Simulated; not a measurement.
**MgAu: zone-centre modes under pressure**

MgAu, Pm-3m, a = 3.259 Å. The structure is a COD entry; whether it is the stable form wasn't checked. The program: PBEsol, PAW, 420 eV, Γ-centred 14×14×14 mesh on 2 atoms, Fermi-Dirac smearing 0.15 eV; no spin polarisation. Cell and atoms are relaxed at each pressure with the symmetry kept; optical modes at Γ by linear response, in cm⁻¹, the highest.

```
P (GPa) V (Å³/atom)     ω1
      0       17.306  204.7
      8       16.093  240.2
     25       14.503      ?
```

Q: Get the mode's Grüneisen parameter γ = −d ln ω/d ln V from the other rows and predict the missing frequency.

A: ln(V/V0) = 0.0000, -0.0727, -0.1767; a line through ln(ω/ω0) of the 2 known rows gives ω1: γ = 2.200, predicted 302.0, computed 293.8. The miss is 2.8 %: γ isn't constant over this range. In a metal these frequencies hang on the mesh and smearing.

Spin–orbit coupling is left out, which can shift energies with elements as heavy as these.

Timing: 3 timed runs behind this (PBEsol phonon) took 42 to 47 s of wall time each, on one thread of Arm Neoverse V1 or Arm Neoverse V2. The hosts were shared with other jobs. The program was a development build.
